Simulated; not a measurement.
**Se on a S site in ZnS**

These are results of an electronic-structure code, DFT PBE, scalar-relativistic, plane waves, PAW, not measurements. Settings: 420 eV cutoff, 2×2×2 k-mesh, Gaussian smearing of 0.01 eV, no spin polarisation.

Host crystal, relaxed:

```yaml
crystal:
  lattice:
    - [1.92310, 1.11030, 9.44929]
    - [-1.92310, 1.11030, 9.44929]
    - [0.00000, -2.22061, 9.44929]
  atoms:
    - { symbol: Zn, position: [0.99997, 0.99997, 0.99997] }
    - { symbol: Zn, position: [0.22225, 0.22225, 0.22225] }
    - { symbol: Zn, position: [0.44453, 0.44453, 0.44453] }
    - { symbol: S, position: [0.08330, 0.08330, 0.08330] }
    - { symbol: S, position: [0.52785, 0.52785, 0.52785] }
    - { symbol: S, position: [0.30543, 0.30543, 0.30543] }
```

Supercell of 42 atoms, rows in host cell vectors: 2 -3 1; 3 -1 -2; 2 -1 0. Atoms relax at the host's cell, keeping the symmetry that the supercell leaves at the site. The cell is small, so energies carry finite-size errors of tenths of an eV. The host's Kohn–Sham gap is 2.06 eV. Atoms are taken from and returned to the elements' standard states.

Defect: Se on a S site set at (0.083, 0.083, 0.083) of the host cell. Before relaxation its nearest neighbours are 4 Zn at 2.36 Å.

```tsv
charge	E_f at the valence band top (eV)	moment (μB)	largest move (Å)	atoms near the site
0	0.30	0.00	0.09	3 Zn at 2.44 Å, 1 Zn at 2.45 Å
```

Time and hardware: 5 of the runs behind this (inputs of 2 to 42 atoms) took 9.8 to 75 s of wall time each (median 11 s), on 1 to 10 threads of various Arm Neoverse and Intel Xeon processors (where recorded). For example: PBE single point, 11 s on 4 threads; PBE relaxation, 75 s on 4 threads. This isn't a like-for-like benchmark. Some machines were shared, and the program was a development build.
